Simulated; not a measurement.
Input file:

```yaml
crystal:
  lattice:
    - [3.1466768003, 0.0, 0.0]
    - [-1.5733384001, 2.7251020466, 0.0]
    - [0.0, 0.0, 28.3288255491]
  atoms:
    - { symbol: Ga, position: [0.6666666667, 0.3333333333, 0.2647480033] }
    - { symbol: "N", position: [0.0, 0.0, 0.2881180534] }
    - { symbol: Al, position: [0.0, 0.0, 0.3551165384] }
    - { symbol: "N", position: [0.6666666667, 0.3333333333, 0.3754511347] }
    - { symbol: Ga, position: [0.6666666667, 0.3333333333, 0.4446484343] }
    - { symbol: "N", position: [0.0, 0.0, 0.4680184844] }
    - { symbol: Al, position: [0.0, 0.0, 0.5350169693] }
    - { symbol: "N", position: [0.6666666667, 0.3333333333, 0.5553515657] }
    - { symbol: Ga, position: [0.6666666667, 0.3333333333, 0.6245488653] }
    - { symbol: "N", position: [0.0, 0.0, 0.6479189153] }
    - { symbol: Al, position: [0.0, 0.0, 0.7149174003] }
    - { symbol: "N", position: [0.6666666667, 0.3333333333, 0.7352519967] }
basis:
  ecutwfc: 420
kpoints:
  mp_grid: { grid: [9, 9, 1] }
hamiltonian:
  xc: pbesol
scf:
  occupations: { method: gaussian, width: 0.05 }
  mixing: { preconditioner: none, beta: 0.7 }
  max_iter: 58
output:
  forces: true
  stress: true
  eigenvalues: true
efield:
  axis: 3
  dipole_correction: true
  ramp_width: 0.04
```

Run as
```bash
dft run input.yaml --threads 1 --pin off --max-ram 2560MiB --backend cpu --events-out ev --progress --plain --runs-dir out
```

All numbers below come from DFT PBEsol, scalar-relativistic, plane waves, PAW.

From the run's log, abridged:

```
Pseudopotentials: kind: paw
Pseudopotential: Ga, paw, valence charge 13, recommended cutoff 420 eV (normal)
Pseudopotential: N, paw, valence charge 5, recommended cutoff 420 eV (normal)
Pseudopotential: Al, paw, valence charge 3, recommended cutoff 420 eV (normal)
Functional definition: PBEsol
Crystal: 12 atoms, lattice volume = 242.920 Å³
Basis set: ecut = 420 eV, 4679 PW (Γ), exchange–correlation on 48×48×384 points (8 copies of the dense FFT grid, shifted against one another)
Bands: 51, of which v1, the nominal top of the filled ones, is band 39 counted from 1 (38 counted from 0)
Symmetry: 6 space group operations
Space group: P3m1 (ITA 156), of the structure as read, at distance tolerance 6.2e-5 Å
k-points: 12 of 81 (time reversal used)
Initial density: superposition of atomic densities (neutral atoms: chi_scale 0, normalization atom), corrected by the library's trained network
Initial wavefunctions: pseudopotential atomic-orbital guess
Functional: x = pbesol(κ = 0.804, μ = 0.12345679), c = pbesol(β = 0.046)
SCF iter   1: F=—  HF=-15082.628279 eV  |F-HF|=—  |Δ(HF+E_count)|=         —  Δρ=8.18e-3  dr2=1.13e0  ethr=1.77e-3  p=-0.162 e·Å  D=-1.20e-1 V/Å  ΔV_dip=3.41 eV  dr2_dipole=9.12e-1  V_vac-E_F(+/−)=7.14/3.73 eV  ⟨swp⟩=8.2  Hψ=2943  notcnv=0  defer=40
efield: sawtooth ramp at fractional position 0.9800 (placed from the atoms, in the widest stretch of the axis that holds none; the zero of the levels goes with the place), width 0.0400; the density the first Hamiltonian is built on has a dipole p = -0.162 e·Å; the dipole correction subtracts the counter field D = -1.20e-1 V/Å, which shifts the + side's vacuum level by +3.41 eV against the − side's; the planar-averaged density in the ramp window peaks in size at 6.0e-5 e/Å³
SCF iter   2: F=—  HF=-15228.842236 eV  |F-HF|=—  |Δ(HF+E_count)|=    1.46e2  Δρ=2.53e-1  dr2=1.07e4  ethr=1.45e-3  p=-1.257 e·Å  D=-9.37e-1 V/Å  ΔV_dip=26.53 eV  dr2_dipole=1.24e4  V_vac-E_F(+/−)=19.38/-7.15 eV  ⟨swp⟩=21.6  Hψ=6142  notcnv=0  defer=81  κ⁻¹=1.0e0(r=1)
SCF iter   3: F=—  HF=-15083.590956 eV  |F-HF|=—  |Δ(HF+E_count)|=    1.45e2  Δρ=4.48e-2  dr2=1.10e2  ethr=1.45e-3  p=-0.144 e·Å  D=-1.07e-1 V/Å  ΔV_dip=3.03 eV  dr2_dipole=1.12e2  V_vac-E_F(+/−)=8.01/4.97 eV  ⟨swp⟩=11.3  Hψ=3119  notcnv=0  defer=67  κ⁻¹=3.3e-4(r=2)
SCF iter   4: F=—  HF=-15082.646653 eV  |F-HF|=—  |Δ(HF+E_count)|=   9.44e-1  Δρ=1.18e-2  dr2=2.78e0  ethr=1.45e-3  p=-0.121 e·Å  D=-9.03e-2 V/Å  ΔV_dip=2.56 eV  dr2_dipole=2.90e0  V_vac-E_F(+/−)=7.39/4.83 eV  ⟨swp⟩=5.2  Hψ=955  notcnv=0  defer=71  κ⁻¹=5.8e-6(r=3)
SCF iter   5: F=—  HF=-15082.581947 eV  |F-HF|=—  |Δ(HF+E_count)|=   6.47e-2  Δρ=4.38e-3  dr2=5.66e-1  ethr=1.45e-3  p=-0.150 e·Å  D=-1.12e-1 V/Å  ΔV_dip=3.16 eV  dr2_dipole=5.96e-1  V_vac-E_F(+/−)=7.50/4.33 eV  ⟨swp⟩=4.7  Hψ=930  notcnv=0  defer=72  κ⁻¹=8.5e-7(r=4)
SCF iter   6: F=—  HF=-15082.571995 eV  |F-HF|=—  |Δ(HF+E_count)|=   9.95e-3  Δρ=1.05e-3  dr2=4.04e-2  ethr=7.25e-4  p=-0.146 e·Å  D=-1.09e-1 V/Å  ΔV_dip=3.08 eV  dr2_dipole=3.98e-2  V_vac-E_F(+/−)=7.45/4.37 eV  ⟨swp⟩=4.7  Hψ=850  notcnv=0  defer=67  κ⁻¹=7.5e-8(r=5)
SCF iter   7: F=—  HF=-15082.569762 eV  |F-HF|=—  |Δ(HF+E_count)|=   2.23e-3  Δρ=8.22e-4  dr2=1.46e-2  ethr=5.18e-5  p=-0.144 e·Å  D=-1.07e-1 V/Å  ΔV_dip=3.03 eV  dr2_dipole=1.37e-2  V_vac-E_F(+/−)=7.48/4.44 eV  ⟨swp⟩=2.5  Hψ=1027  notcnv=0  defer=66  κ⁻¹=3.1e-8(r=6)
SCF iter   8: F=—  HF=-15082.569640 eV  |F-HF|=—  |Δ(HF+E_count)|=   1.22e-4  Δρ=3.27e-4  dr2=4.43e-3  ethr=1.88e-5  p=-0.146 e·Å  D=-1.08e-1 V/Å  ΔV_dip=3.07 eV  dr2_dipole=4.40e-3  V_vac-E_F(+/−)=7.48/4.41 eV  ⟨swp⟩=2.2  Hψ=608  notcnv=0  defer=65  κ⁻¹=8.2e-9(r=7)
SCF iter   9: F=—  HF=-15082.569657 eV  |F-HF|=—  |Δ(HF+E_count)|=   1.69e-5  Δρ=3.26e-4  dr2=3.78e-3  ethr=5.68e-6  p=-0.145 e·Å  D=-1.08e-1 V/Å  ΔV_dip=3.07 eV  dr2_dipole=3.74e-3  V_vac-E_F(+/−)=7.48/4.42 eV  ⟨swp⟩=1.3  Hψ=617  notcnv=0  defer=65  κ⁻¹=2.3e-9(r=8)
SCF iter  10: F=—  HF=-15082.569642 eV  |F-HF|=—  |Δ(HF+E_count)|=   1.45e-5  Δρ=7.12e-5  dr2=8.30e-5  ethr=4.85e-6  p=-0.146 e·Å  D=-1.09e-1 V/Å  ΔV_dip=3.08 eV  dr2_dipole=7.70e-5  V_vac-E_F(+/−)=7.48/4.41 eV  ⟨swp⟩=1.2  Hψ=549  notcnv=0  defer=65  κ⁻¹=4.7e-10(r=8)
SCF iter  11: F=—  HF=-15082.569653 eV  |F-HF|=—  |Δ(HF+E_count)|=   1.10e-5  Δρ=4.25e-5  dr2=1.00e-4  ethr=1.06e-7  p=-0.146 e·Å  D=-1.09e-1 V/Å  ΔV_dip=3.07 eV  dr2_dipole=9.88e-5  V_vac-E_F(+/−)=7.48/4.41 eV  ⟨swp⟩=1.5  Hψ=681  notcnv=0  defer=65  κ⁻¹=8.9e-9(r=8)
SCF iter  12: F=—  HF=-15082.569654 eV  |F-HF|=—  |Δ(HF+E_count)|=   2.62e-7  Δρ=3.27e-5  dr2=1.62e-5  ethr=1.06e-7  p=-0.146 e·Å  D=-1.09e-1 V/Å  ΔV_dip=3.07 eV  dr2_dipole=1.66e-5  V_vac-E_F(+/−)=7.48/4.41 eV  ⟨swp⟩=1.0  Hψ=547  notcnv=0  defer=65  κ⁻¹=3.6e-8(r=8)
SCF iter  13: F=—  HF=-15082.569654 eV  |F-HF|=—  |Δ(HF+E_count)|=   1.33e-7  Δρ=1.22e-5  dr2=2.34e-6  ethr=2.07e-8  p=-0.146 e·Å  D=-1.09e-1 V/Å  ΔV_dip=3.08 eV  dr2_dipole=1.74e-6  V_vac-E_F(+/−)=7.48/4.40 eV  ⟨swp⟩=1.6  Hψ=604  notcnv=0  defer=65  κ⁻¹=2.9e-7(r=8)
SCF iter  14: F=—  HF=-15082.569654 eV  |F-HF|=—  |Δ(HF+E_count)|=   1.42e-7  Δρ=1.30e-5  dr2=6.70e-7  ethr=2.99e-9  p=-0.146 e·Å  D=-1.09e-1 V/Å  ΔV_dip=3.08 eV  dr2_dipole=1.25e-7  V_vac-E_F(+/−)=7.48/4.40 eV  ⟨swp⟩=2.0  Hψ=730  notcnv=0  defer=65  κ⁻¹=1.3e-6(r=8)
SCF iter  15: F=-15082.569654 eV  HF=-15082.569654 eV  |F-HF|=5.02e-8  |Δ(HF+E_count)|=   1.27e-7  Δρ=1.88e-6  dr2=3.36e-8  ethr=1.28e-10  p=-0.146 e·Å  D=-1.09e-1 V/Å  ΔV_dip=3.08 eV  dr2_dipole=2.57e-8  V_vac-E_F(+/−)=7.48/4.40 eV  ⟨swp⟩=26.3  Hψ=5304  notcnv=0
SCF 1 converged in 15 iterations: F = -15082.569654 eV  dr2 = 3.36e-8
SCF converged after 15 iterations
Stability not checked: this state was not tested for a lower state beside it, because the mixer in use, unlike msr1, does not test its closes by its own steps (another_mixer; see scf.mixing.algorithm and scf.lower_state_search)
Free energy (F): -15082.569654 eV
Harris-Foulkes:  -15082.569654 eV  (|F-HF|=5.02e-8)
Internal energy: -15082.555218 eV  (E = F + TS)
E sigma→0 (E₀):  -15082.562436 eV
Entropy (-TS):   -0.014436 eV (-1.203 meV/atom)
Fermi energy:    2.439566 eV
Dipole field:    D = -0.108398 V/Å  (p = -0.145520 e·Å, saw-weighted, corrected)
Work function:   Φ+ = 7.4777 eV   Φ− = 4.4069 eV
Levels:          The Fermi level and band energies are counted from a zero that moves with the ramp; work functions are not
--- Per-component energies (eV) ---
  E_band       = -560.114638
  E_kinetic    = 1210.341502
  E_local      = -73172.384778  (includes V_loc(G=0)·N_el)
  E_nonlocal   = 1593.368011
  E_hartree    = 35955.727129
  E_xc         = -681.874520
  E_vxc        = -719.534446  (∫ρ·V_xc dr)
  E_paw        = -7959.433117  (= ΣΔE_a)
  E_vpaw       = -1378.790020  (= ΣTr[D̂ρ^β])
  E_aug_tail   = 0.000338  (compensation charges beyond the density's cutoff)
  E_efield     = 0.007887  (sawtooth field / dipole correction)
  E_vefield    = -4.568939  (∫n·V_field dr)
  E_ewald      = 27968.877386
  E_core_change = 2.814943  (= ΣΔE_core)
  E_smearing   = -0.014436  (= −TS)
--- Forces (eV/Å), atoms counted from 1 ---
  atom   1  Ga     0.00000000     0.00000000    -0.16074752
  atom   2  N      0.00000000     0.00000000    -0.23181489
  atom   3  Al     0.00000000     0.00000000     0.74340781
  atom   4  N      0.00000000     0.00000000    -0.56576640
  atom   5  Ga     0.00000000     0.00000000     0.54833730
  atom   6  N      0.00000000     0.00000000    -0.55759194
  atom   7  Al     0.00000000     0.00000000     0.61075206
  atom   8  N      0.00000000     0.00000000    -0.60083522
  atom   9  Ga     0.00000000     0.00000000     0.67908392
  atom  10  N      0.00000000     0.00000000    -0.75503673
  atom  11  Al     0.00000000     0.00000000     2.04102022
  atom  12  N      0.00000000     0.00000000    -1.75087231
--- Stress (GPa, compression-positive) ---
       -0.439393       0.000000       0.000000
        0.000000      -0.439393       0.000000
        0.000000       0.000000       0.465184
  P = ⅓ Tr σ = -0.1379 GPa (-1.379 kbar)
--- Band table (eV; the first three rows and the last of 12) ---
  k-point 0: bands = ["-15.1888", "-14.4547", "-13.9184", "-13.3647", "-13.2389", "-13.2389", "-13.0266", "-13.0266", "-12.8988", "-12.8244", "-12.2859", "-12.2859", "-12.0246", "-12.0246", "-11.6124", "-11.2132", "-11.2132", "-10.9992", "-10.9498", "-10.9498", "-10.2240", "-5.5829", "-4.3476", "-3.3519", "-1.2424", "-0.5261", "-0.5261", "-0.0610", "-0.0610", "0.0637", "0.5172", "0.5172", "0.9203", "0.9203", "1.5996", "1.8630", "1.8630", "1.9767", "2.5139", "2.5139", "4.4253", "5.2108", "5.9911", "6.2479", "6.7975", "7.1911", "8.5250", "8.6136", "9.9641", "10.0368", "10.4291"]
  k-point 1: bands = ["-15.0869", "-14.3403", "-13.8468", "-13.2498", "-13.2366", "-13.2205", "-13.0430", "-13.0227", "-12.8159", "-12.7542", "-12.2627", "-12.2606", "-12.0458", "-12.0250", "-11.5333", "-11.1899", "-11.1887", "-10.9913", "-10.9502", "-10.8739", "-10.1314", "-5.4132", "-4.2386", "-3.3089", "-1.5201", "-1.1494", "-0.7308", "-0.7039", "-0.2328", "-0.2142", "0.1014", "0.3277", "0.3434", "0.7858", "1.0330", "1.6694", "1.8620", "1.8952", "2.2294", "2.4257", "4.9732", "5.7517", "6.4551", "6.8447", "7.0718", "7.7802", "8.6716", "8.9722", "9.2259", "9.9550", "10.1765"]
  k-point 2: bands = ["-14.8529", "-14.0530", "-13.6692", "-13.2098", "-13.1825", "-13.0662", "-13.0028", "-12.9581", "-12.6088", "-12.5458", "-12.2085", "-12.1592", "-12.0638", "-12.0199", "-11.3258", "-11.1354", "-11.0923", "-10.9921", "-10.9455", "-10.6034", "-9.8754", "-4.9547", "-4.1462", "-3.4044", "-2.7628", "-2.2901", "-1.7422", "-1.3401", "-1.1222", "-0.7992", "-0.5889", "-0.3344", "-0.0434", "0.3044", "0.4501", "0.9753", "1.2468", "2.1770", "2.1964", "2.2930", "5.7194", "6.4046", "6.9468", "7.3207", "7.6730", "8.2270", "8.5929", "8.9894", "9.1797", "9.4612", "9.7834"]
  k-point 11: bands = ["-14.5182", "-13.5917", "-13.1988", "-13.1235", "-13.0649", "-13.0223", "-12.9863", "-12.5092", "-12.1970", "-12.0996", "-12.0372", "-11.9898", "-11.4850", "-11.2092", "-11.1219", "-11.0252", "-10.9642", "-10.4227", "-10.2938", "-9.3267", "-9.2046", "-5.5912", "-4.7314", "-4.4316", "-4.1559", "-3.7208", "-3.6054", "-3.0867", "-3.0217", "-2.4044", "-1.9815", "-1.5857", "-1.5430", "-1.3695", "-0.7080", "-0.2543", "-0.2376", "0.6633", "2.5662", "3.4105", "5.5710", "6.7875", "7.8257", "8.0058", "8.0707", "8.3372", "8.8853", "9.1154", "9.2693", "9.7842", "10.2011"]
```

The run converged.

Time: 24 s on 1 thread of Intel(R) Xeon(R) Platinum 8259CL CPU @ 2.50GHz (Skylake/Cascade Lake), on a shared host, peak memory 0.52 GiB.

Spin polarisation was left out, and a magnetic state may lie lower.